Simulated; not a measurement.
**Cs2PSe5: the band gap up the ladder of functionals**

One table from this session's results is given with a row withheld; the runs are named, their logs left out.

Code: an electronic-structure code. PAW datasets, plane waves. (Simulation; spin polarisation is off.)

## Starting point

The cell was relaxed beforehand with r2SCAN.

Space group P-1 (No. 2), triclinic; a = 7.501 Å, b = 7.627 Å, c = 10.323 Å, α = 85.6°, β = 87.8°, γ = 85.2° in the conventional setting, 36.66 Å³ an atom. Cs has 9 Se at 3.72–4.22 Å; Cs has 9 Se at 3.65–4.12 Å; P has 4 Se at 2.17–2.34 Å; Se has 1 P at 2.17 Å; Se has 1 Se at 2.32 Å and 1 P at 2.34 Å.

Coordinates:

```cif
data_structure
_symmetry_space_group_name_H-M 'P 1'
_symmetry_Int_Tables_number 1
_cell_length_a 7.5009
_cell_length_b 7.6269
_cell_length_c 10.3233
_cell_angle_alpha 85.608
_cell_angle_beta 87.758
_cell_angle_gamma 85.233
_cell_volume 586.50
loop_
_atom_site_label
_atom_site_type_symbol
_atom_site_fract_x
_atom_site_fract_y
_atom_site_fract_z
_atom_site_occupancy
Cs1 Cs 0.79904 0.14087 0.63564 1
Cs2 Cs 0.20096 0.85913 0.36436 1
Cs3 Cs 0.22243 0.27873 0.96879 1
Cs4 Cs 0.77757 0.72127 0.03121 1
P1 P 0.24793 0.79154 0.77902 1
P2 P 0.75207 0.20846 0.22098 1
Se1 Se 0.97911 0.32577 0.29198 1
Se2 Se 0.50397 0.59683 0.75852 1
Se3 Se 0.30066 0.04090 0.67590 1
Se4 Se 0.02089 0.67423 0.70802 1
Se5 Se 0.59435 0.60489 0.54118 1
Se6 Se 0.40565 0.39511 0.45882 1
Se7 Se 0.26698 0.77450 0.99120 1
Se8 Se 0.69934 0.95910 0.32410 1
Se9 Se 0.73302 0.22550 0.00880 1
Se10 Se 0.49603 0.40317 0.24148 1
```

The first run:

File input.yaml:

```yaml
crystal:
  lattice:
    - [7.5009309097, 0.0020511831, 0.0062130579]
    - [0.6317817649, 7.6007224047, -0.005055763]
    - [0.3951341366, 0.7672404584, 10.2871555182]
  atoms:
    - { symbol: Cs, position: [0.7990360184, 0.1408744151, 0.6356365212] }
    - { symbol: Cs, position: [0.2009639816, 0.8591255849, 0.3643634788] }
    - { symbol: Cs, position: [0.222429559, 0.2787266898, 0.9687872835] }
    - { symbol: Cs, position: [0.777570441, 0.7212733102, 0.0312127165] }
    - { symbol: P, position: [0.247925839, 0.7915375153, 0.779016546] }
    - { symbol: P, position: [0.752074161, 0.2084624847, 0.220983454] }
    - { symbol: Se, position: [0.9791112748, 0.3257668073, 0.2919830346] }
    - { symbol: Se, position: [0.5039673649, 0.5968284667, 0.7585233801] }
    - { symbol: Se, position: [0.3006564185, 0.0409005156, 0.6758982843] }
    - { symbol: Se, position: [0.0208887252, 0.6742331927, 0.7080169654] }
    - { symbol: Se, position: [0.594350411, 0.604892988, 0.5411843207] }
    - { symbol: Se, position: [0.405649589, 0.395107012, 0.4588156793] }
    - { symbol: Se, position: [0.2669797832, 0.7744982879, 0.9911982556] }
    - { symbol: Se, position: [0.6993435815, 0.9590994844, 0.3241017157] }
    - { symbol: Se, position: [0.7330202168, 0.2255017121, 0.0088017444] }
    - { symbol: Se, position: [0.4960326351, 0.4031715333, 0.2414766199] }
kpoints:
  mp_grid: { grid: [4, 4, 4] }
  band_path:
    path:
      - [[0.0, 0.0, 0.0], [-0.5, 2.204052726638e-17, -1.932456565887e-17]]
      - [[4.239514574228e-21, -6.53674873362e-20, -0.5], [0.0, 0.0, 0.0], [2.80555795399e-17, -0.5, 2.823530341531e-17]]
      - [[-0.5, -0.5, -0.5], [0.0, 0.0, 0.0], [2.806589931652e-17, -0.5, -0.5]]
      - [[-0.5, -0.5, 1.616835368925e-17], [0.0, 0.0, 0.0], [-0.5, 2.79360838782e-17, -0.5]]
    npoints: 10
hamiltonian:
  xc: pbe
scf:
  occupations: { method: fermi_dirac, width: 0.02 }
  n_extra_bands: 8
output:
  forces: true
  stress: true
  eigenvalues: true
  write_density: true
  write_potential: true
  elf: true
  volumetric_format: npy
```

Among the steps run: PBE bands along the symmetry lines; r2SCAN at the same geometry; HSE06; PBE+SOC; Single point with PBE0.

One of the session's tables, all rows but one given; the rest of the session is left out.

| level | gap (eV) |
| --- | --- |
| PBE | 1.55 |
| r2SCAN | 1.82 |
| HSE06 | 2.42 |
| PBE+SOC | 1.54 |
| PBE0 | ? |

Estimate the missing values for PBE0.

The run gave: gap (eV): 3.12. In the column «gap (eV)» it is the highest.

Meshes: PBE 4×4×4, r2SCAN 4×4×4, HSE06 2×2×2, PBE+SOC 4×4×4, PBE0 2×2×2

PBE reaches 64 % of the HSE06 value, and r2SCAN 75 %. PBE0 lies 0.71 eV above HSE06, which differs from it by screening the long-range exchange.

To keep in mind: Warnings in the runs' records: stress scf threshold loose, stress exchange threshold loose.

Time and hardware: 5 timed runs behind this (inputs of 16 atoms) took 26 s to 4.3 min of wall time each (median 51 s), on one NVIDIA H100 GPU, with 2 threads of AMD EPYC 7R13 (Zen 3). Among them: r2SCAN single point, 26 s; PBE band structure, 32 s; HSE06 single point, 2.6 min; PBE0 single point, 4.3 min. This isn't a like-for-like benchmark. The hosts were shared with other jobs. The program was a development build.
